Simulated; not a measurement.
**Mg on a Ga site in GaN**

Theory: DFT PBE, scalar-relativistic, plane waves, PAW. Settings: 420 eV cutoff, 3×3×3 k-mesh, Gaussian smearing of 0.01 eV, collinear spin in charge 0 alone.

Host crystal, relaxed:

```yaml
crystal:
  lattice:
    - [0.00000, 2.27424, 2.27424]
    - [2.27424, 0.00000, 2.27424]
    - [2.27424, 2.27424, 0.00000]
  atoms:
    - { symbol: Ga, position: [0.00000, 0.00000, 0.00000] }
    - { symbol: N, position: [0.25000, 0.25000, 0.25000] }
```

Supercell of 16 atoms, rows in host cell vectors: 0 -2 2; 0 0 2; -2 0 2. Atoms relax at the host's cell from a start displaced at random by 0.06 Å near the defect, so other minima may exist. The cell is small, so energies carry finite-size errors of tenths of an eV. The host's Kohn–Sham gap is 1.54 eV. Atoms are taken from and returned to the elements' standard states. Charged cells are corrected for image charges with the computed static dielectric tensor (mean 11.0) and aligned with the host's potential at far atoms (alignment terms reach 0.33 eV; the program doubts the alignment in some charges, where it is up to 0.33 eV). No band-filling term is added, and the Fermi level counts from the host's valence band top.

Defect: Mg on a Ga site at (0.000, 0.000, 0.000) of the host cell.

Question: What is the formation energy of the neutral defect?

Answer: 1.13 eV.

Question: Does the neutral defect carry a moment, and how do its surroundings relax?

Answer: It changes the cell's moment by 0.78 μB (a fraction, from partly filled bands). The nearest neighbours before are 4 N at 1.97 Å; after relaxation the atoms near the site are 4 N at 2.03 Å; the largest move is 0.06 Å.

Question: Charges 0, -1 were computed. Which is stable where in the gap?

Answer: Among the charges computed the stable one is 0 at the valence band top, changing to -1 at 0.32 eV. In charge 0 the cell has partly filled bands: a level of the defect may be part filled, the carrier may sit in the host's bands, or levels may cross between the k points, so transitions that involve it are doubtful. Without the alignment that the program doubts, the level (0/-1) would lie at -0.02 eV, outside the gap, so these runs don't decide whether the defect changes charge there. Levels between neighbouring charges: (0/-1) 0.32 eV.

Cost: 3 runs of about 12 core-minutes in all, on Arm Neoverse V1 (shared hosts).